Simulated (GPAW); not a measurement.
# YZn (Fm-3m) in GPAW: convergence with bands over the usual count

Aim: find how far bands over the usual count must go before the results for YZn settle, at PBE. This setting moves, with any that are tied to it; all else stays.

Everything below comes from runs of GPAW 26.7.0. Logs are shortened: lines on timing, memory, paths and dates and some standing lists are left out, and cuts for length are marked. The log counts tension as positive stress, the text compression.

## Step 1: The structure

Symmetry: Fm-3m, No. 225, cubic system. The conventional cell has a = 5.926 Å, b = 5.926 Å, c = 5.926 Å, α = 90.00°, β = 90.00°, γ = 90.00°. Y (site symmetry m-3m) is surrounded by 6 Zn at 2.96 Å. Around Zn (site symmetry m-3m) lie 6 Y at 2.96 Å.

The cell comes from a database or a generator and needn't be the stable form of this composition.

## Step 2: With bands over the usual count 0.72

File run.py:

```python
from ase.dft.bandgap import bandgap
from ase.io import read, write
from ase.units import GPa
from gpaw import GPAW, PW

atoms = read('YZn.xyz')

calc = GPAW(mode=PW(600),
            xc='PBE',
            kpts={'size': (8, 8, 8), 'gamma': True},
            occupations={'name': 'fermi-dirac', 'width': 0.05},
            nbands=16,
            convergence={'density': 1e-05, 'energy': 1e-05},
            maxiter=100,
            txt='gpaw.txt')
atoms.calc = calc
energy = atoms.get_potential_energy()
forces = atoms.get_forces()
stress = atoms.get_stress()
calc.write('gs.gpw')
write('result.traj', atoms)
print(f'Energy: {energy:.6f} eV')
print('Forces (eV/A):')
print(forces.round(4))
print('Stress (GPa):', (stress / GPa).round(3))
print('Fermi level:', round(calc.get_fermi_level(), 4), 'eV')
print(f'Gap: {bandgap(calc)[0]:.4f} eV, direct: {bandgap(calc, direct=True)[0]:.4f} eV')
```

File YZn.xyz:

```xyz
2
Lattice="0.0000000000 2.9629870000 2.9629870000 2.9629870000 0.0000000000 2.9629870000 2.9629870000 2.9629870000 0.0000000000" Properties=species:S:1:pos:R:3 pbc="T T T"
Y      0.0000000000      0.0000000000      0.0000000000
Zn     2.9629870000      2.9629870000      2.9629870000
```

Potentials or basis: GPAW PAW data sets (gpaw-data 1.2.1), pw.

Command:

```console
OMP_NUM_THREADS=1 python run.py
```

gpaw.txt:

```text
__  _  _
 | _ |_)|_||  |
 |__||  | ||/\| - 26.7.0

Input parameters:
  mode=PW(ecut=600.0),
  convergence={'density': 1e-05, 'energy': 1e-05},
  kpts=MonkhorstPack(size=(8, 8, 8), gamma=True),
  maxiter=100,
  nbands=16,
  occupations=Occupations(name='fermi-dirac', width=0.05),
  xc=XC(name='PBE')

Diagonalizing LCAO Hamiltonian
Converting LCAO to pw mode

                Zn

       Y

Atoms  # Å, Bohr magnetons
|   | symbol |        x |        y |        z |    initial magnetic moments |
|---|--------|----------|----------|----------|-----------------------------|
| 0 |      Y | 0.000000 | 0.000000 | 0.000000 | ( 0.0000,  0.0000,  0.0000) |
| 1 |     Zn | 2.962987 | 2.962987 | 2.962987 | ( 0.0000,  0.0000,  0.0000) |

Unit cell  # Å
| periodic |        x |        y |        z |  lengths |    angles |
|----------|----------|----------|----------|----------|-----------|
|      yes | 0.000000 | 2.962987 | 2.962987 | 4.190296 | 60.000000 |
|      yes | 2.962987 | 0.000000 | 2.962987 | 4.190296 | 60.000000 |
|      yes | 2.962987 | 2.962987 | 0.000000 | 4.190296 | 60.000000 |

Number of symmetries: 48
Symmetry operations  # r_c * U_cc + t_c -> r_c
|    | kind |            matrix            |
|----|------|------------------------------|
|  0 |  σ   |  1, 0, 0,  1, 0,-1,  1,-1, 0 |
|  1 |  C2  |  1, 0, 0,  1,-1, 0,  1, 0,-1 |
|  2 |  E   |  1, 0, 0,  0, 1, 0,  0, 0, 1 |
|  3 |  σ   |  1, 0, 0,  0, 0, 1,  0, 1, 0 |
|  4 |  C4  |  1, 0,-1,  1, 0, 0,  1,-1, 0 |
|  5 |  S6  |  1, 0,-1,  1,-1, 0,  1, 0, 0 |
|  6 |  σ   |  1, 0,-1,  0, 1,-1,  0, 0,-1 |
|  7 |  C3  |  1, 0,-1,  0, 0,-1,  0, 1,-1 |
|  8 |  S6  |  1,-1, 0,  1, 0, 0,  1, 0,-1 |
|  9 |  C4  |  1,-1, 0,  1, 0,-1,  1, 0, 0 |
| 10 |  C3  |  1,-1, 0,  0,-1, 1,  0,-1, 0 |
| 11 |  σ   |  1,-1, 0,  0,-1, 0,  0,-1, 1 |
| 12 |  σ   |  0, 1, 0,  1, 0, 0,  0, 0, 1 |
| 13 |  C4  |  0, 1, 0,  0, 1,-1, -1, 1, 0 |
| 14 |  C3  |  0, 1, 0,  0, 0, 1,  1, 0, 0 |
| 15 |  S6  |  0, 1, 0, -1, 1, 0,  0, 1,-1 |
| 16 |  C2  |  0, 1,-1,  1, 0,-1,  0, 0,-1 |
| 17 |  σ   |  0, 1,-1,  0, 1, 0, -1, 1, 0 |
| 18 |  S4  |  0, 1,-1,  0, 0,-1,  1, 0,-1 |
| 19 |  C4  |  0, 1,-1, -1, 1, 0,  0, 1, 0 |
| 20 |  C3  |  0, 0, 1,  1, 0, 0,  0, 1, 0 |
| 21 |  σ   |  0, 0, 1,  0, 1, 0,  1, 0, 0 |
| 22 |  S6  |  0, 0, 1,  0,-1, 1, -1, 0, 1 |
| 23 |  C4  |  0, 0, 1, -1, 0, 1,  0,-1, 1 |
| 24 |  S4  |  0, 0,-1,  1, 0,-1,  0, 1,-1 |
| 25 |  C3  |  0, 0,-1,  0, 1,-1,  1, 0,-1 |
| 26 |  C2  |  0, 0,-1,  0,-1, 0, -1, 0, 0 |
| 27 |  S6  |  0, 0,-1, -1, 0, 0,  0,-1, 0 |
| 28 |  S4  |  0,-1, 1,  1,-1, 0,  0,-1, 0 |
| 29 |  C4  |  0,-1, 1,  0, 0, 1, -1, 0, 1 |
| 30 |  C2  |  0,-1, 1,  0,-1, 0,  1,-1, 0 |
| 31 |  σ   |  0,-1, 1, -1, 0, 1,  0, 0, 1 |
| 32 |  C3  |  0,-1, 0,  1,-1, 0,  0,-1, 1 |
| 33 |  S6  |  0,-1, 0,  0, 0,-1, -1, 0, 0 |
| 34 |  S4  |  0,-1, 0,  0,-1, 1,  1,-1, 0 |
| 35 |  C2  |  0,-1, 0, -1, 0, 0,  0, 0,-1 |
| 36 |  C2  | -1, 1, 0,  0, 1, 0,  0, 1,-1 |
| 37 |  S6  | -1, 1, 0,  0, 1,-1,  0, 1, 0 |
| 38 |  S4  | -1, 1, 0, -1, 0, 1, -1, 0, 0 |
| 39 |  C3  | -1, 1, 0, -1, 0, 0, -1, 0, 1 |
| 40 |  S6  | -1, 0, 1,  0, 0, 1,  0,-1, 1 |
| 41 |  C2  | -1, 0, 1,  0,-1, 1,  0, 0, 1 |
| 42 |  C3  | -1, 0, 1, -1, 1, 0, -1, 0, 0 |
| 43 |  S4  | -1, 0, 1, -1, 0, 0, -1, 1, 0 |
| 44 |  C2  | -1, 0, 0,  0, 0,-1,  0,-1, 0 |
| 45 |  i   | -1, 0, 0,  0,-1, 0,  0, 0,-1 |
| 46 |  σ   | -1, 0, 0, -1, 1, 0, -1, 0, 1 |
| 47 |  C2  | -1, 0, 0, -1, 0, 1, -1, 1, 0 |

BZ-sampling:
  Number of BZ points: 512
  Number of IBZ points: 29

  Monkhorst-Pack size: [8, 8, 8]
  Monkhorst-Pack shift: [0.0625, 0.0625, 0.0625]

K-points  # in reciprocal-cell coordinates
|     |                                coordinates |     weight |
|-----|--------------------------------------------|------------|
|   0 | (  0.00000000,   0.00000000,   0.00000000) | 0.00195312 |
|   1 | (  0.12500000,   0.12500000,   0.00000000) | 0.01171875 |
|   2 | (  0.12500000,   0.12500000,   0.12500000) | 0.01562500 |
|   3 | (  0.25000000,   0.12500000,   0.12500000) | 0.02343750 |
|   4 | (  0.25000000,   0.25000000,   0.00000000) | 0.01171875 |
|   5 | (  0.25000000,   0.25000000,   0.12500000) | 0.04687500 |
|   6 | (  0.25000000,   0.25000000,   0.25000000) | 0.01562500 |
|   7 | (  0.37500000,   0.25000000,  -0.37500000) | 0.04687500 |
|   8 | (  0.37500000,   0.25000000,   0.12500000) | 0.04687500 |
|   9 | (  0.37500000,   0.25000000,   0.25000000) | 0.04687500 |
| ... |                                            |            |
|  28 | (  0.50000000,   0.50000000,   0.50000000) | 0.00781250 |

Plane wave coefficients: 1807
Cutoff: 600.0 eV

Spin-components: 1 (collinear spins)
Bands:           16
Projectors:      12
Spin-degeneracy: 2
Datatype:        complex128

Parallelization:
  kpt:    1
  domain: 1
  band:   1

Density:
  Valence electrons: 23.0
  Components: 1
  Grid points: [24 24 24]
  Charge: 0.0  # |e|

Potential:
  Grid points: [24 24 24]

species:
  Y:
    name:    Yttrium
    Z:       39.0
    valence: 11
    core:    28
    charge:  0.0  # [|e|]
    compensation charges:
      type: gauss
      rc: 0.40  # [Å]
      lmax: 2
    cutoffs:
      filter: 2.39  # [Å]
      core: 1.70  # [Å]
    projectors
    | kind |    occ | energy [eV] | rcut [Å] |
    |------|--------|-------------|----------|
    |   4s |  2.000 |     -47.973 |    1.328 |
    |   5s |  2.000 |      -4.101 |    1.328 |
    |   4p |  6.000 |     -27.921 |    1.318 |
    |   5p |  0.000 |      -1.441 |    1.318 |
    |   4d |  1.000 |      -2.517 |    1.286 |
    |    d |        |      24.695 |    1.286 |

    Using partial waves for Y as LCAO basis

  Zn:
    name:    Zinc
    Z:       30.0
    valence: 12
    core:    18
    charge:  0.0  # [|e|]
    compensation charges:
      type: gauss
      rc: 0.37  # [Å]
      lmax: 2
    cutoffs:
      filter: 2.14  # [Å]
      core: 2.28  # [Å]
    projectors
    | kind |    occ | energy [eV] | rcut [Å] |
    |------|--------|-------------|----------|
    |   4s |  2.000 |      -5.977 |    1.286 |
    |   4p |  0.000 |      -1.117 |    1.270 |
    |   3d | 10.000 |     -10.142 |    1.180 |
    |    s |        |      21.234 |    1.286 |
    |    p |        |      26.095 |    1.270 |
    |    d |        |      17.070 |    1.180 |

    Using partial waves for Zn as LCAO basis

Reference energy: -140952.710586  # eV

eigensolver:
  PPCG
  Converge bands: occupied
  niter=2

density mixing:
  MSR1-Mixer
  Pratt-step length: 0.05
  Maximum mixing coefficient: 0.75
  Old densities: 10
  SVD Regularization: 0.005
  Good broyden scale: 1.0
  Trust region scale: 1.0
  Backstep threshold: 4.0
  History deletion threshold: 6.0
  Fourier metric: weight=20.0, sigma=0.015

occupation numbers:
  Fermi-Dirac:
    width: 0.0500  # eV

poisson solver:
  ecut: 4800.0  # eV

xc functional:
  name: PBE with 2 nearest neighbor stencil

convergence criteria:
- Maximum integral of absolute [dens]ity change: 1e-05 electrons / valence electron
- Maximum [total energy] change in last 3 cyles: 1e-05 eV / valence electron
- Maximum integral of absolute [eigenst]ate change: 4e-08 eV^2 / valence electron
maximum number of iterations: 100

SCF iterations
|iter     | |      energy | eigst |  dens |
|---------|-|-------------|-------|-------|
|iter:   1| |   -6.289613 | +0.13 |       |
|iter:   2| |   -6.235201 | -1.67 | -1.39 |
|iter:   3| |   -6.085784 | -1.42 | -1.43 |
|iter:   4| |   -6.080292 | -2.18 | -1.84 |
|iter:   5| |   -6.081138 | -3.00 | -2.25 |
|iter:   6| |   -6.081381 | -4.22 | -2.80 |
|iter:   7| |   -6.081410 | -4.99 | -3.32 |
|iter:   8| |   -6.081411c| -6.71 | -4.35 |
|iter:   9| |   -6.081411c| -7.36 | -4.72 |
|iter:  10| |   -6.081411c| -7.47c| -5.58c|

Converged in 10 steps
Energy contributions relative to reference atoms: (reference = -140952.710586)

Energy contributions:
  Kinetic:          -3.150168
  Coulomb:           4.080371
  Zero:             -0.199605
  External:          0.000000
  Xc:               -6.804710
  Entropy:          -0.014597
  Spinorbit:         0.000000
  ----------------------------
  Free energy:      -6.088709
  Extrapolated:     -6.081411

dipole moment: (-22.130877, -22.130877, -22.130877)  # |e|*Ang

Fermi level: 5.538
Eigenvalues  # (at kpt = [0.000, 0.000, 0.000])
| band index |      eig [eV] | occ [0-2] |
|------------|---------------|-----------|
|          0 |       -37.401 |     2.000 |
|        ... |               |           |
|          2 |       -17.338 |     2.000 |
|          3 |       -17.338 |     2.000 |
|          4 |        -1.658 |     2.000 |
|          5 |        -1.658 |     2.000 |
|          6 |        -1.582 |     2.000 |
|          7 |        -1.582 |     2.000 |
|          8 |        -1.582 |     2.000 |
|          9 |        -0.914 |     2.000 |
|         10 |         7.164 |     0.000 |
|         11 |         7.164 |     0.000 |
|         12 |         7.164 |     0.000 |
|         13 |         8.162 |     0.000 |
|         14 |         8.162 |     0.000 |
|         15 |        10.476 |     0.000 |

No gap
No difference between direct/indirect transitions

Forces  # eV/Ang
|        x |        y |        z |
|----------|----------|----------|
| -0.00000 |  0.00000 | -0.00000 |  # Y    0
|  0.00000 | -0.00000 | -0.00000 |  # Zn   1

Stress tensor  # eV/Ang^3
|        x |        y |        z |
|----------|----------|----------|
| 0.001896 | 0.000000 | 0.000000 |
| 0.000000 | 0.001896 | 0.000000 |
| 0.000000 | 0.000000 | 0.001896 |

# Writing to gs.gpw (mode='')
```

stdout:

```text
Energy: -6.081411 eV
Forces (eV/A):
[[-0.  0. -0.]
 [ 0. -0. -0.]]
Stress (GPa): [0.304 0.304 0.304 0.    0.    0.   ]
Fermi level: 5.5384 eV
Gap: 0.0000 eV, direct: 0.0000 eV
```

Wall time 15 s (1 thread of Arm Neoverse V2, shared host); peak memory 0.16 GiB.

Results:

* Free energy: -6.0887 eV
* Pressure: -0.3 GPa
* Band gap on the k mesh: none (metal or under the smearing width)

## Step 3: With bands over the usual count 0.8

Edit run.py of step 2 so:

```diff
@@ -11,3 +11,3 @@
             occupations={'name': 'fermi-dirac', 'width': 0.05},
-            nbands=16,
+            nbands=18,
             convergence={'density': 1e-05, 'energy': 1e-05},
```

YZn.xyz is that of step 2.

Potentials or basis: GPAW PAW data sets (gpaw-data 1.2.1), pw.

Command:

```console
OMP_NUM_THREADS=1 python run.py
```

Run time: 17 s. Hardware: 1 thread of Arm Neoverse V2, shared host; peak memory 0.16 GiB.

The run converged. Its results:

- Free energy: -6.0887 eV
- Pressure: -0.3 GPa
- Band gap on the k mesh: none (metal or under the smearing width)

## Step 4: With bands over the usual count 0.9

Edit run.py of step 3 so:

```diff
@@ -11,3 +11,3 @@
             occupations={'name': 'fermi-dirac', 'width': 0.05},
-            nbands=18,
+            nbands=20,
             convergence={'density': 1e-05, 'energy': 1e-05},
```

YZn.xyz is that of step 3.

Command:

```console
OMP_NUM_THREADS=1 python run.py
```

It took 18 s on 1 thread of Arm Neoverse V2, shared host; peak memory 0.17 GiB.

The run converged. Its results:

```
Free energy            : -6.0887 eV
Pressure               : -0.3 GPa
Band gap on the k mesh : none (metal or under the smearing width)
```

## Step 5: With bands over the usual count 1

Edit run.py of step 4 so:

```diff
@@ -11,3 +11,3 @@
             occupations={'name': 'fermi-dirac', 'width': 0.05},
-            nbands=20,
+            nbands=22,
             convergence={'density': 1e-05, 'energy': 1e-05},
```

YZn.xyz is that of step 4.

Command:

```console
OMP_NUM_THREADS=1 python run.py
```

Wall time 20 s (1 thread of Arm Neoverse V2, shared host); peak memory 0.17 GiB.

Results (log left out):

- Free energy: -6.0887 eV
- Pressure: -0.3 GPa
- Band gap on the k mesh: none (metal or under the smearing width)

## Step 6: With bands over the usual count 1.3

Edit run.py of step 5 so:

```diff
@@ -11,3 +11,3 @@
             occupations={'name': 'fermi-dirac', 'width': 0.05},
-            nbands=22,
+            nbands=29,
             convergence={'density': 1e-05, 'energy': 1e-05},
```

YZn.xyz is that of step 5.

Potentials or basis: GPAW PAW data sets (gpaw-data 1.2.1), pw.

Command:

```console
OMP_NUM_THREADS=1 python run.py
```

It took 26 s on 1 thread of Arm Neoverse V2, shared host; peak memory 0.17 GiB.

It converged, with:

| Property | Result |
| --- | --- |
| Free energy | -6.0887 eV |
| Pressure | -0.3 GPa |
| Band gap on the k mesh | none (metal or under the smearing width) |

## Step 7: With bands over the usual count 1.7

Edit run.py of step 6 so:

```diff
@@ -11,3 +11,3 @@
             occupations={'name': 'fermi-dirac', 'width': 0.05},
-            nbands=29,
+            nbands=38,
             convergence={'density': 1e-05, 'energy': 1e-05},
```

YZn.xyz is that of step 6.

Command:

```console
OMP_NUM_THREADS=1 python run.py
```

Wall time 35 s (1 thread of Arm Neoverse V2, shared host); peak memory 0.18 GiB.

The run converged. Its results:

| Property | Result |
| --- | --- |
| Free energy | -6.0887 eV |
| Pressure | -0.3 GPa |
| Band gap on the k mesh | none (metal or under the smearing width) |

## Step 8: With bands over the usual count 2.5

Edit run.py of step 7 so:

```diff
@@ -11,3 +11,3 @@
             occupations={'name': 'fermi-dirac', 'width': 0.05},
-            nbands=38,
+            nbands=55,
             convergence={'density': 1e-05, 'energy': 1e-05},
```

YZn.xyz is that of step 7.

Command:

```console
OMP_NUM_THREADS=1 python run.py
```

Run time: 50 s. Hardware: 1 thread of Arm Neoverse V2, shared host; peak memory 0.2 GiB.

It converged, with:

```
Free energy            : -6.0887 eV
Pressure               : -0.3 GPa
Band gap on the k mesh : none (metal or under the smearing width)
```

## Step 9: Result

```csv
bands over the usual count,"energy less the tightest run, at zero smearing (meV/atom)",SCF cycles,CPU time (s),peak memory (GiB)
0.72,0.00,10,15,0.16
0.8,0.00,10,17,0.16
0.9,0.00,10,18,0.17
1,0.00,10,20,0.17
1.3,0.00,10,26,0.17
1.7,0.00,10,35,0.18
2.5,0.00,10,50,0.2
```

Against the tightest run, the energy stays within 1 meV/atom from 0.72 on. The tightest run that finished is the yardstick and may itself not be fully converged.
